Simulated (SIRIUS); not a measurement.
# TiRu in SIRIUS: convergence with wave cutoff

The system is TiRu.

```xyz
2
Lattice="3.0670 0.0000 0.0000 0.0000 3.0670 0.0000 0.0000 0.0000 3.0670" Properties=species:S:1:pos:R:3 pbc="T T T"
Ru   -0.0343    0.0528   -0.0056
Ti    1.4924    1.4920    1.5367
```

The cell isn't the ideal one: atoms moved at random, drawn with an rms of 0.05 Å.

```yaml
Program: SIRIUS 7.10.0
Task: single point
Functional: PBEsol
Potentials_or_basis: PseudoDojo 0.4 PBEsol stringent (scalar relativistic)
Cutoff: 288 eV
Density_cutoff: 1152 eV
k_mesh: 4 × 4 × 4
Occupations: cold, width 0.05 eV
Spin: no spin polarisation
```

These are the settings of the first run; the series varies wave cutoff, with any setting tied to it.

Hardware: 1 thread of Arm Neoverse V2 (shared host).

| wave cutoff | energy less the tightest run (meV/atom) | pressure (GPa) | largest force (eV/Å) | SCF cycles | CPU time (s) | peak memory (GiB) |
| --- | --- | --- | --- | --- | --- | --- |
| 287.9 eV | 32248.60 | -629.49 | 1.377 | 20 | 8 | 0.15 |
| 414.6 eV | 10500.52 | -279.73 | 1.566 | 21 | 14 | 0.19 |
| 564.3 eV | 2815.84 | -116.60 | 0.473 | 21 | 21 | 0.22 |
| 737 eV | 430.09 | -32.42 | 0.542 | 21 | 28 | 0.26 |
| 932.8 eV | 24.38 | -6.48 | 0.592 | 22 | 40 | 0.3 |
| 1151.6 eV | 1.02 | -3.62 | 0.587 | 22 | 48 | 0.36 |
| 1523 eV | 0.36 | -3.60 | 0.587 | 21 | 87 | 0.49 |
| 1946.2 eV | 0.00 | -3.59 | 0.587 | 22 | 100 | 0.63 |

Against the tightest run, the energy stays within 1 meV/atom from 1523 eV on; the pressure stays within 0.1 GPa from 1151.6 eV on; the largest force stays within 0.005 eV/Å from 1151.6 eV on. The tightest run that finished is the yardstick and may itself not be fully converged.

Caveat, for the tightest run too: the k mesh is coarse (spacing up to 0.51 Å⁻¹), so the values aren't converged.
